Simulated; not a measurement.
BaTiO₃, single run

The input file (plane waves):

```yaml
crystal:
  lattice:
    - [3.97075596, 3.97075596, 0.0]
    - [3.97075596, -3.97075596, 0.0]
    - [0.0, 0.0, 3.98773137]
  atoms:
    - { symbol: Ba, position: [0.0, 0.0, 0.0] }
    - { symbol: Ba, position: [0.5, 0.5, 0.0] }
    - { symbol: Ti, position: [0.0, 0.5, 0.482] }
    - { symbol: Ti, position: [0.5, 0.0, 0.482] }
    - { symbol: O, position: [0.0, 0.5, 0.016] }
    - { symbol: O, position: [0.5, 0.0, 0.016] }
    - { symbol: O, position: [0.25, 0.25, 0.515] }
    - { symbol: O, position: [0.75, 0.75, 0.515] }
    - { symbol: O, position: [0.25, 0.75, 0.515] }
    - { symbol: O, position: [0.75, 0.25, 0.515] }
  symmetry: { tolerance: 0.0003 }
kpoints:
  mp_grid: { grid: [3, 3, 5], shift: [0, 0, 0] }
magnetization:
  spin_polarized: false
scf:
  occupations: { method: cold, width: 0.1275 }
  max_iter: 100
hamiltonian:
  pseudopotentials: { kind: paw }
  xc: pbe
  hubbard: { sites: [{ species: Ti, l: f, u_eff: 4.0 }] }
basis:
  ecutwfc: 420
output:
  forces: true
  stress: true
  eigenvalues: true
```

Launch command:

```bash
dft run input.yaml --threads 1 --pin off --max-ram 2560MiB --backend cpu --events-out ev --progress --plain --runs-dir out
```

Origin of the cell: a database entry, scaled a little.

Output:

```
Error: inconsistent input (hamiltonian.hubbard.sites[].l, hamiltonian.hubbard.sites[].shell): the file of Ti doesn't list 4f, and it can't be added: PBE doesn't bind the shell 4f of the free atom, whose level lies at +1.05 eV. Type an atom or ion with it (hamiltonian.pseudopotentials.projection_atoms), take another file or name another shell
```

**Question.** Why did it fail?

**Answer.** It holds a U on a shell that isn't there: `hamiltonian.hubbard` typed as { sites: [{ species: Ti, l: f, u_eff: 4.0 }] }. The program refused the input.

Cost: the run behind this (10 atoms in its input) lasted 0.15 s of wall time on one thread of Arm Neoverse V2, with a peak memory of 0.083 GiB. The host was shared with other jobs. The program was a development build.
